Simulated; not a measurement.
The system is HfTe2.

```
Hf Te
1.0
     3.99240    0.00000    0.00000
    -1.99620    3.45752    0.00000
     0.00000    0.00000    7.03236
Hf Te
1 2
Direct
  0.00000 0.00000 0.00000
  0.66667 0.33333 0.75270
  0.33333 0.66667 0.24730
```

The cell is a database's computed one.

| Item | Value |
| --- | --- |
| Program | unnamed code |
| Task | relaxation of cell and atoms |
| Functional | SVWN5 |
| Potentials or basis | built-in PAW |
| Cutoff | 420 eV (not typed: the program's choice for these potentials) |
| k mesh | 8 × 8 × 4 |
| Occupations | fermi-dirac, width 0.05 eV |
| Spin | no spin polarisation |

At the start: volume 32.36 Å³/atom.

How do energy, volume and symmetry change on relaxing?

It ends after 8 steps and the volume is 27.60 Å³/atom (-14.7 %); space group P-3m1 (No. 164, to 0.05 Å).

The path:
```
step  energy change (eV)  largest force (eV/Å)  volume (Å³)
   1              0.0000                0.2221        97.07
   2             -0.1156                0.3607        85.20
   3             -0.1503                0.1376        81.78
   4             -0.1599                0.0601        82.58
   5             -0.1601                0.0060        83.04
   6             -0.1602                0.0080        82.72
   7             -0.1602                0.0001        82.79
   8             -0.1577                0.0006        82.79
```

Final structure:
```cif
data_structure
_symmetry_space_group_name_H-M 'P 1'
_symmetry_Int_Tables_number 1
_cell_length_a 3.8422
_cell_length_b 3.8422
_cell_length_c 6.4755
_cell_angle_alpha 90.000
_cell_angle_beta 90.000
_cell_angle_gamma 120.000
_cell_volume 82.79
loop_
_atom_site_label
_atom_site_type_symbol
_atom_site_fract_x
_atom_site_fract_y
_atom_site_fract_z
_atom_site_occupancy
Hf1 Hf 0.00000 0.00000 0.00000 1
Te1 Te 0.66667 0.33333 0.72725 1
Te2 Te 0.33333 0.66667 0.27275 1
```

Caveat: the plane-wave basis is chosen anew once the cell has moved, so the energies of steps on either side of that aren't comparable; the PAW data sets come from PBE, with cores solved anew for the run's functional, which leaves a small shift of forces and pressure.

The SVWN5 cell relaxation behind this (3 atoms in its input) needed 25 s of wall time on 2 threads of Arm Neoverse V2, with a peak memory of 0.42 GiB. Launch command: `dft run input.yaml --threads 2 --pin off --max-ram 5120MiB --backend cpu --events-out ev --progress --plain --runs-dir out`. The host was shared with other jobs. The program was a development build.
